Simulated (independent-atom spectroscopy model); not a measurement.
Simulated survey. Each area is atoms × Dirac-Hartree-Slater cross section × dipole angular factor (unpolarised light) × TPP-2M mean free path, with flat transmission and tabulated elemental binding energies, so there are no chemical shifts. The TPP-2M gap parameter is set to 0, which shortens the paths if the solid is an insulator. Listed are full shells bound by more than 14 eV, with kinetic energy above 150 eV and area above 1 % of the strongest (a doublet is listed only if both partners pass the cuts on binding and kinetic energy, and then whole if its stronger partner passes 1 %); Auger lines and the 2s levels of N, O and F are left out, and shallow levels are bands in real solids. Conditions: photon energy 1486.7 eV, 54.7° between source and analyser; density 4.535 g/cm³.

Q: Every element of the compound shows at least one peak. Which elements are present, and in what ratio?

```tsv
binding energy (eV)	relative intensity
22.7	1.3
50.9	4.3
55.7	2.2
77.5	21.2
79.8	14.7
87.1	2.0
161.3	16.6
172.4	8.2
232.3	6.7
284.2	6.0
335.2	27.4
340.5	18.8
532.3	19.6
559.9	9.6
671.6	6.5
726.6	100.0
740.5	68.2
1003.0	35.8
1071.0	15.0
1211.0	8.0
```

In this model the signal per atom, relative to the largest, is 1.00 for the peak at 726.6, 0.547 for the peak at 335.2, 0.0599 for the peak at 284.2.

A: Cs₂PdC₂. Assignments: 22.7 Cs 5s, 50.9 Pd 4p3/2, 55.7 Pd 4p1/2, 77.5 Cs 4d5/2, 79.8 Cs 4d3/2, 87.1 Pd 4s, 161.3 Cs 4p3/2, 172.4 Cs 4p1/2, 232.3 Cs 4s, 284.2 C 1s, 335.2 Pd 3d5/2, 340.5 Pd 3d3/2, 532.3 Pd 3p3/2, 559.9 Pd 3p1/2, 671.6 Pd 3s, 726.6 Cs 3d5/2, 740.5 Cs 3d3/2, 1003.0 Cs 3p3/2, 1071.0 Cs 3p1/2, 1211.0 Cs 3s. Intensity over signal per atom gives Cs 100.0/1.00 ≈ 100, Pd 27.4/0.547 ≈ 50, C 6.0/0.0599 ≈ 100, in the ratio 2 : 1 : 2.
